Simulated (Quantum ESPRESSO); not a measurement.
SrC2 in Quantum ESPRESSO: the effect of functional

SrC2:

```
Sr C
1.0
    -2.05715    2.05715    3.38300
     2.05715   -2.05715    3.38300
     2.05715    2.05715   -3.38300
Sr C
1 2
Direct
  0.00000 0.00000 0.00000
  0.58800 0.58800 0.00000
  0.41200 0.41200 0.00000
```

Alike in all runs:

| Quantity | Value |
| --- | --- |
| Program | Quantum ESPRESSO 7.5 |
| Task | dielectric tensor |
| Cutoff | 612 eV |
| Density cutoff | 4898 eV |
| k mesh | 6 × 6 × 6, shifted |
| Occupations | fermi-dirac, width 0.05 eV |
| Spin | no spin polarisation |

| functional | potentials or basis | pressure (GPa) | largest force (eV/Å) | dielectric constant (mean) |
| --- | --- | --- | --- | --- |
| LDA | GBRV 1.5 LDA | 2.8 | 6.36 | 3.46 |
| PBEsol | GBRV 1.5 PBEsol | ? | ? | ? |
| WC | GBRV 1.5 PBE | 5.7 | 7.23 | 3.45 |
| BLYP | GBRV 1.5 PBE | 8.8 | 6.43 | 3.32 |
| AM05 | GBRV 1.5 PBE | 6.8 | 7.47 | 3.42 |

Question: What does the run with functional PBEsol give?

Answer: Pressure 5.5 GPa; largest force 7.14 eV/Å; dielectric constant 3.44 mean.

Caveats: the cell is more than 3 GPa from zero pressure, which shifts response properties (some runs); the potentials were made for another functional, which shifts forces and pressure (some runs); forces of over 1 eV/Å show positions far from the minimum, so gaps and moduli don't describe the material at rest (some runs).

Runs at the PBE level aren't shown here.

Time and hardware: 5 timed runs behind this (inputs of 3 atoms) needed 5.8 to 6.5 min of wall time each (median 5.9 min), on one thread of Intel Xeon at 2.5 GHz (Skylake/Cascade Lake). The hosts were shared with other jobs, which can slow a run.
